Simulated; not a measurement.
# CuPd: how the free axis answers a strain

CuPd, Pm-3m, a = 3.015 Å. The structure is a COD entry; whether it is the stable form wasn't checked. The program: PBE, PAW, 420 eV, Γ-centred 14×14×14 mesh on 2 atoms, Gaussian smearing 0.10 eV; no spin polarisation. Series: uniaxial strain along c, with a, b and atoms relaxed; x is the strain in per cent. y is the change of a in per cent of 3.015 Å.

| x (%) | y (%) |
| --- | --- |
| -3.0 | ? |
| -2.0 | 0.91 |
| -1.0 | 0.45 |
| 0.0 | 0.00 |
| 1.0 | -0.45 |
| 2.0 | -0.90 |
| 3.0 | -1.34 |

**Question.** Fit y = c1 x + c2 x² to the other rows, say what c1 measures, and predict the missing y.

**Answer.** Least squares on the rows shown. y = −0.4516 x + 0.001511 x². So −c1 = 0.452 is Poisson's ratio for this pair of axes. At x = -3.0 the fit asked for gives 1.37 %. The run gave 1.38 %, so the fit is 0.01 % too low, a small miss on the scale of the series.

Wall times with 2 atoms in the input, where recorded: PBE single point, 4.1 s; PBE cell relaxation (6 runs), 27 to 29 s each. They ran on one thread (processor not recorded). The times give a sense of scale, and aren't a controlled comparison. The program was a development build.
